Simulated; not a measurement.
# CsI: LDA, GGA and meta-GGA on one cell, part 2 of 2

Aim: hold the geometry of CsI and change the functional (LDA, PBEsol, r²SCAN), with LAPW and PAW, to see how pressure and electronic structure move. Some runs scale the volume too.

Several functionals; a database cell (COD).

### 9 r²SCAN, PAW

File input.yaml:

```yaml
crystal:
  lattice:
    - [4.5667, 0.0, 0.0]
    - [0.0, 4.5667, 0.0]
    - [0.0, 0.0, 4.5667]
  atoms:
    - { symbol: Cs, position: [0.0, 0.0, 0.0] }
    - { symbol: I, position: [0.5, 0.5, 0.5] }
kpoints:
  mp_grid: { grid: [7, 7, 7] }
  band_path:
    path:
      - [0.0, 0.0, 0.0]
      - [0.0, 0.5, 0.0]
      - [0.5, 0.5, 0.0]
      - [0.0, 0.0, 0.0]
      - [0.5, 0.5, 0.5]
      - [0.0, 0.5, 0.0]
      - [0.5, 0.5, 0.5]
      - [0.5, 0.5, 0.0]
    npoints: 5
scf:
  occupations: { method: fermi_dirac, width: 0.01 }
hamiltonian:
  xc: r2scan
  pseudopotentials: { kind: paw }
output:
  forces: true
  stress: true
  eigenvalues: true
  efg: { contact_densities: true }
```

Started as:

```sh
> dft run input.yaml --threads 1 --pin off --max-ram 2048MiB --backend cpu --events-out ev --progress --plain --runs-dir out
```

The program printed, shortened:

```text
I, Cs: output.efg is read without spin–orbit coupling, which moves field gradients at and beside such atoms by some per cent and up to a factor of two; PAW files take it under magnetization.noncollinear and magnetization.spin_orbit
[...]
Pseudopotentials: kind: paw
Pseudopotential: Cs, paw, valence charge 9, recommended cutoff 500 eV (meta_gga)
Pseudopotential: I, paw, valence charge 17, recommended cutoff 500 eV (meta_gga)
Functional definition: r2SCAN
[...]
Crystal: 2 atoms, lattice volume = 95.237 Å³
Basis set: ecut = 500 eV, 2469 PW (Γ), exchange–correlation on 144×144×144 points (64 copies of the dense FFT grid, shifted against one another)
Bands: 17, of which v1, the nominal top of the filled ones, is band 13 counted from 1 (12 counted from 0)
Symmetry: 48 space group operations
Space group: Pm-3m (ITA 221), of the structure as read, at distance tolerance 4.6e-5 Å
[...]
  atom   1  Cs    -0.00000000     0.00000000    -0.00000000
  atom   2  I     -0.00000000    -0.00000000     0.00000000
[...]
--- Stress (GPa, compression-positive) ---
        0.377469       0.000000       0.000000
        0.000000       0.377469       0.000000
        0.000000       0.000000       0.377469
  P = ⅓ Tr σ = 0.3775 GPa (3.775 kbar)
--- PAW observables at the nuclei: V_zz in 10²¹ V/m², potentials from the cell's mean, atoms counted from 1 ---
  atom   1  Cs V_zz =    -0.000000   η = 0.0000   by run symmetry: forbidden
            electrostatic potential = -9372.713502 V   contact ρ = 1899491.625267 e/Å³
  atom   2  I  V_zz =    +0.000000   η = 0.0000   by run symmetry: forbidden
            electrostatic potential = -8887.008133 V   contact ρ = 1602942.001300 e/Å³
--- Band table (eV; the first three rows and the last of 20) ---
  k-point 0: bands = ["-40.0543", "-40.0543", "-40.0543", "-40.0522", "-40.0522", "-17.2600", "-7.2785", "-3.6026", "-3.6026", "-3.6026", "3.5907", "3.5907", "3.5907", "8.2939", "8.3021", "8.3021", "12.1052"]
[...]
```

Run time: 6.2 s. Hardware: 1 thread of Intel Xeon 6975P-C (Granite Rapids), shared host; peak memory 0.66 GiB.

Read from it: pressure 0.38 GPa; gap 4.62 eV, indirect from M to Γ.

### 10 r²SCAN, LAPW, volume × 1.04

File input.yaml:

```yaml
crystal:
  lattice:
    - [4.6267950494, 0.0, 0.0]
    - [0.0, 4.6267950494, 0.0]
    - [0.0, 0.0, 4.6267950494]
  atoms:
    - { symbol: Cs, position: [0.0, 0.0, 0.0] }
    - { symbol: I, position: [0.5, 0.5, 0.5] }
kpoints:
  mp_grid: { grid: [7, 7, 7] }
scf:
  occupations: { method: fermi_dirac, width: 0.01 }
hamiltonian:
  xc: r2scan
  pseudopotentials: { kind: all_electron, lapw: { basis_error: 0.00025 } }
output:
  forces: true
  stress: true
  eigenvalues: true
```

Started as:

```sh
> dft run input.yaml --threads 1 --pin off --max-ram 2048MiB --backend cpu --events-out ev --progress --plain --runs-dir out
```

The program printed, shortened:

```text
LAPW: plane waves up to 5.209 Å⁻¹, error target 2.5e-4 eV per atom; small_component_spin mean_spin; I in spheres of 1.999 Å, 25 of its electrons in bands, Dirac shells []; Cs in spheres of 2.008 Å, 25 of its electrons in bands, Dirac shells []
[...]
[... 4 set-up lines as earlier in the session ...]
[...]
Crystal: 2 atoms, lattice volume = 99.047 Å³
Basis set: ecut = 103.38251654355793 eV, 251 PW (Γ), exchange–correlation at level 3
Bands: 30, of which v1, the nominal top of the filled ones, is band 25 counted from 1 (24 counted from 0)
[... 2 set-up lines as earlier in the session ...]
k-points: 20 of 343
[...]
SCF iter   1: F=—  HF=-405584.951825 eV  |F-HF|=—  |Δ(HF+E_count)|=         —  Δρ=9.09e-3  dr2=2.96e-1  dr2_τ=2.82e-2  ethr=5.92e-4  ⟨swp⟩=3.0  Hψ=3554  notcnv=0
[...]
the basis was enlarged: its passes take 4.9 MiB over the memory plan, 1 of 1 planned eigensolver slots
[...]
SCF iter   8: F=-405584.795046 eV  HF=-405584.795046 eV  |F-HF|=1.07e-8  |Δ(HF+E_count)|=   4.83e-7  Δρ=3.03e-6  dr2=2.26e-8  dr2_τ=7.80e-8  ethr=9.26e-10  ⟨swp⟩=3.0  Hψ=1973  notcnv=0
[...]
SCF converged after 8 iterations
Free energy (F): -405584.795046 eV
[...]
E sigma→0 (E₀):  -405584.795046 eV
Fermi energy:    7.480104 eV
[...]
--- Forces (eV/Å), atoms counted from 1 ---
  atom   1  Cs     0.00000000     0.00000000     0.00000000
  atom   2  I      0.00000000    -0.00000000    -0.00000000
[...]
--- Stress (GPa, compression-positive) ---
       -0.122612      -0.000000       0.000000
       -0.000000      -0.122612      -0.000000
        0.000000      -0.000000      -0.122612
  P = ⅓ Tr σ = -0.1226 GPa (-1.226 kbar)
--- Band table (eV; the first three rows and the last of 20) ---
[...]
```

It took 5.2 s on 1 thread of Intel Xeon 6975P-C (Granite Rapids), shared host; peak memory 0.44 GiB.

This run gives: pressure -0.12 GPa; gap on the k mesh 4.49 eV (an odd mesh misses the zone boundary).

### 11 r²SCAN, PAW, volume × 1.04

Edit input.yaml of step 10 so:

```diff
@@ -14,3 +14,3 @@
   xc: r2scan
-  pseudopotentials: { kind: all_electron, lapw: { basis_error: 0.00025 } }
+  pseudopotentials: { kind: paw }
 output:
@@ -19 +19,2 @@
   eigenvalues: true
+  efg: { contact_densities: true }
```

Started as:

```sh
> dft run input.yaml --threads 1 --pin off --max-ram 2048MiB --backend cpu --events-out ev --progress --plain --runs-dir out
```

The program printed, shortened:

```text
I, Cs: output.efg is read without spin–orbit coupling, which moves field gradients at and beside such atoms by some per cent and up to a factor of two; PAW files take it under magnetization.noncollinear and magnetization.spin_orbit
[...]
[... 4 set-up lines as earlier in the session ...]
[...]
Crystal: 2 atoms, lattice volume = 99.047 Å³
Basis set: ecut = 500 eV, 2517 PW (Γ), exchange–correlation on 144×144×144 points (64 copies of the dense FFT grid, shifted against one another)
Bands: 17, of which v1, the nominal top of the filled ones, is band 13 counted from 1 (12 counted from 0)
[... 2 set-up lines as earlier in the session ...]
[...]
  atom   1  Cs    -0.00000000    -0.00000000     0.00000000
  atom   2  I      0.00000000    -0.00000000    -0.00000000
[...]
--- Stress (GPa, compression-positive) ---
       -0.122957      -0.000000       0.000000
        0.000000      -0.122957       0.000000
        0.000000       0.000000      -0.122957
  P = ⅓ Tr σ = -0.1230 GPa (-1.230 kbar)
--- PAW observables at the nuclei: V_zz in 10²¹ V/m², potentials from the cell's mean, atoms counted from 1 ---
  atom   1  Cs V_zz =    -0.000000   η = 0.0000   by run symmetry: forbidden
            electrostatic potential = -9372.210511 V   contact ρ = 1899490.920420 e/Å³
  atom   2  I  V_zz =    +0.000000   η = 0.0000   by run symmetry: forbidden
            electrostatic potential = -8886.596993 V   contact ρ = 1602942.221206 e/Å³
--- Band table (eV; the first three rows and the last of 20) ---
  k-point 0: bands = ["-40.3794", "-40.3794", "-40.3794", "-40.3775", "-40.3775", "-17.6626", "-7.5695", "-4.0101", "-4.0101", "-4.0101", "3.2341", "3.2341", "3.2341", "7.7989", "8.0067", "8.0067", "11.6706"]
[...]
```

Run time: 4.9 s. Hardware: 1 thread of Intel Xeon 6975P-C (Granite Rapids), shared host; peak memory 0.65 GiB.

In short: pressure -0.12 GPa; gap on the k mesh 4.50 eV (an odd mesh misses the zone boundary).

### 12 Comparison

```
                        run  pressure (GPa)  gap on the k mesh (eV)  SCF cycles, by the record's count
                  LDA, LAPW           -1.41                    3.55                                  8
                   LDA, PAW           -1.41                    3.56                                  6
               PBEsol, LAPW           -0.45                    3.74                                  8
                PBEsol, PAW           -0.46                    3.74                                  6
PBEsol, LAPW, volume × 1.04           -0.82                    3.62                                  8
 PBEsol, PAW, volume × 1.04           -0.82                    3.62                                  6
               r²SCAN, LAPW            0.38                    4.64                                  8
                r²SCAN, PAW            0.38                    4.64                                  6
r²SCAN, LAPW, volume × 1.04           -0.12                    4.49                                  8
 r²SCAN, PAW, volume × 1.04           -0.12                    4.50                                  6
```

Highest filled and lowest empty level at the labelled points (eV from each run's valence-band top):

| point | LDA top | LDA bottom | PBEsol top | PBEsol bottom | r²SCAN top | r²SCAN bottom |
| --- | --- | --- | --- | --- | --- | --- |
| Γ | -0.09 | 3.53 | -0.09 | 3.72 | -0.08 | 4.62 |
| X | -0.25 | 5.00 | -0.24 | 5.13 | -0.23 | 5.67 |
| M | 0.00 | 4.01 | 0.00 | 4.15 | 0.00 | 4.77 |
| Γ | -0.09 | 3.53 | -0.09 | 3.72 | -0.08 | 4.62 |
| R | -1.34 | 6.97 | -1.33 | 7.07 | -1.31 | 7.76 |
| X | -0.25 | 5.00 | -0.24 | 5.13 | -0.23 | 5.67 |
| R | -1.34 | 6.97 | -1.33 | 7.07 | -1.31 | 7.76 |
| M | 0.00 | 4.01 | 0.00 | 4.15 | 0.00 | 4.77 |

### 13 Summary of results

What follows sums up all 2 parts.

| quantity | value |
| --- | --- |
| pressure, LDA (LAPW) | -1.41 GPa |
| pressure, PBEsol (LAPW) | -0.45 GPa |
| pressure, r²SCAN (LAPW) | 0.38 GPa |
| pressure, PBEsol, LAPW, volume × 1.04 | -0.82 GPa |
| pressure, r²SCAN, LAPW, volume × 1.04 | -0.12 GPa |
| gap, LDA | 3.53 eV |
| gap, PBEsol | 3.72 eV |
| gap, r²SCAN | 4.62 eV |

In words: At the same cell the pressure rises in the order LDA (-1.4 GPa) < PBEsol (-0.5 GPa) < r²SCAN (0.4 GPa) (LAPW): the lower it is, the smaller the cell that the functional wants. Gaps: LDA 3.53, PBEsol 3.72, r²SCAN 4.62 eV. A straight line through the two r²SCAN volumes puts zero pressure near 49.06 Å³/atom. Over the pairs set side by side here (LDA, PBEsol, PBEsol, r²SCAN, r²SCAN), PAW stays within 0.01 GPa of LAPW. Spin-orbit coupling is left out, though the cell holds Cs; in elements this heavy it can shift bands and gaps by tenths of an eV.
